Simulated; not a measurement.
**OsCl4, a database entry at a rescaled volume**

```yaml
crystal:
  lattice:
    - [3.96537, 4.16392, 0.00000]
    - [3.96537, -4.16392, 0.00000]
    - [0.00000, 0.00000, -3.56079]
  atoms:
    - { symbol: Cl, position: [0.18940, 0.81060, 0.50000] }
    - { symbol: Cl, position: [0.81060, 0.18940, 0.50000] }
    - { symbol: Os, position: [0.00000, 0.00000, 0.00000] }
    - { symbol: Cl, position: [0.28520, 0.28520, 0.00000] }
    - { symbol: Cl, position: [0.71480, 0.71480, 0.00000] }
```

Method: PBE, no spin polarisation; PAW, plane waves to 420 eV, 6×6×9 Γ-centred mesh, fermi-dirac occupations (width 0.1 eV), atoms fixed.

**Question.** Which atom feels the largest force, and which way?

**Answer.** The largest is on Cl4 (and as large on other atoms): 0.14 eV/Å, components (0.14, 0.00, 0.00). It makes 180° with the line to a nearest neighbour, Os3 at 2.26 Å, pointing away from it.

**Question.** What happens at the Fermi level?

**Answer.** It is a metal, with about 7.4 states/eV a cell as the mean within 0.25 eV of the Fermi level, mostly Os d (57 %) and Cl p (42 %).

**Question.** Is the cell too large or too small?

**Answer.** The pressure is 1.4 GPa (compression positive), so with the atoms held at these fractions the cell would first expand. The principal stresses 0.8, 1.1, 2.4 GPa differ, so its shape would change too.

**Question.** Give the Bader charges.

**Answer.** Bader charges in e: Os +1.32, Cl -0.33. In the mean Os gives up most and Cl takes most.

**Question.** What do density and ELF say about some of the short contacts?

**Answer.** Os–Cl at 2.26 Å: least valence density 0.78 e/Å³ and ELF 0.38 there. Both are smooth PAW fields, read partly inside the augmentation spheres.

Origin: a database entry at a rescaled volume. Caveats: many states at the Fermi level without spin polarisation, so a magnetic state may lie lower; correlation that this level lacks may open a gap in such a compound.

Cost: the run behind this (5 atoms in its input) took 46 s (wall time) on one thread (processor not recorded). The program was a development build.
